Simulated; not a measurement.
Crystal: TlSbTe2.

```
CELL_PARAMETERS angstrom
2.21250 1.27739 7.76767
-2.21250 1.27739 7.76767
0.00000 -2.55477 7.76767
ATOMIC_POSITIONS crystal
Tl 0.00000 0.00000 0.00000
Te 0.75700 0.75700 0.75700
Te 0.24300 0.24300 0.24300
Sb 0.50000 0.50000 0.50000
```

Base run:

```yaml
Program: an electronic-structure code
Functional: HSE06 form with a typed share of exact exchange
Potentials_or_basis: built-in PAW
Cutoff: "420 eV (not typed: the program's choice for these potentials)"
k_mesh: 4 × 4 × 4
Occupations: fermi-dirac, width 0.05 eV
Spin: no spin polarisation
```

Its results: band gap on the k mesh 0.29 eV, direct; pressure 0.1 GPa; largest force 0.565 eV/Å.

**Question.** The run is repeated on the same cell with these changes: screening (1/å) from 0.15 to 0.2. What comes out?

**Answer.** Band gap on the k mesh 0.23 eV, direct; pressure 0.1 GPa; largest force 0.546 eV/Å.

Caveats: spin-orbit coupling is left out, which as a rule narrows the gap of such compounds by several tenths of an eV; the PAW data sets come from PBE, with cores solved anew for the run's functional, which leaves a small shift of forces and pressure; the thresholds are loose for stress.

A k mesh can miss the band edges.

Run times: of two timed runs behind this (inputs of 4 atoms), the shorter took 76 s of wall time and the longer 77 s, on 2 threads of AMD EPYC 7R13 (Zen 3). Launch command: `dft run input.yaml --threads 2 --pin off --max-ram 5632MiB --backend cpu --events-out ev --progress --plain --runs-dir out`. The hosts were shared, so the times are rough. The program was a development build.
